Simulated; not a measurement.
Method: DFT PBE, scalar-relativistic, plane waves, PAW.

Plane waves to 420 eV, a k mesh through Γ of 14×14×14 on the computed 4-atom cell and Gaussian smearing (0.10 eV); no spin polarisation.

Structure with the computed forces (eV/Å) in the last three columns:

```xyz
4
Lattice="3.2815 0.0000 0.0000 0.0000 1.7036 4.5975 0.0000 -1.7036 4.5975" Properties=species:S:1:pos:R:3:forces:R:3 pbc="T T T" pressure_GPa=-2.97
Zr    0.0000    0.0000    1.3043    0.0000    0.0000    1.3590
Nb    1.6408    0.0000    7.9784    0.0000    0.0000   -1.2480
B     1.6408    0.0000    4.9788    0.0000    0.0000    0.9340
B     0.0000    0.0000    4.1286    0.0000    0.0000   -1.0440
```

Stress tensor (GPa, compression positive):

```
-13.20   0.00   0.00
  0.00  -0.13   0.00
  0.00   0.00   4.41
```

Run time: the PBE single point behind this (4 atoms in its input) took 47 s of wall time on one thread (processor not recorded). The program was a development build.
